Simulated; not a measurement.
## Y₂SO₂: two-dimensional strain map

Computed with DFT LDA, scalar-relativistic, plane waves, PAW. Settings: plane waves to 420 eV, k-mesh 9×9×4 (Γ-centred), Gaussian smearing 0.05 eV. No spin polarisation. Energies are free energies at this smearing, counted from the undisturbed cell; pressure is positive in compression.

The undisturbed cell (as given, not relaxed at this level; it stands at -6.5 GPa, and it needn't be the usual structure):

```xyz
5
Lattice="3.7913 0.0000 0.0000 -1.8956 3.2834 0.0000 0.0000 0.0000 6.5968" Properties=species:S:1:pos:R:3 pbc="T T T"
Y     1.8956    1.0945    4.7314
Y     0.0000    2.1889    1.8654
S     0.0000    0.0000    0.0000
O     0.0000    2.1889    4.1528
O     1.8956    1.0945    2.4440
```

The cell is strained by p along both x and y and by q along z, fractional coordinates fixed. Points are written (p, q).

Energy above the undisturbed cell in meV/atom (a dash: not computed):

| p \ q | -0.030 | -0.015 | 0.000 | 0.015 | 0.030 |
| --- | --- | --- | --- | --- | --- |
| -0.030 | ? | -10.2 | -10.6 | ? | 3.6 |
| -0.015 | -15.1 | – | -13.0 | – | 8.5 |
| 0.000 | -10.2 | -7.7 | 0.0 | – | 28.5 |
| 0.030 | ? | – | 64.0 | – | 105.5 |

Question: Fill in the withheld energies.

Answer: (-0.030, -0.030): -4.2; (-0.030, 0.015): -5.8; (0.030, -0.030): 38.9.

Time and hardware: 15 of the runs behind this (LDA single point; inputs of 5 atoms) took 7.5 to 11 s of wall time each (median 7.8 s), on one thread (processor not recorded). Launch command: `dft run input.yaml --threads 1 --pin off --max-ram 1228MiB --backend cpu --events-out ev --progress --plain --runs-dir out`. The program was a development build.
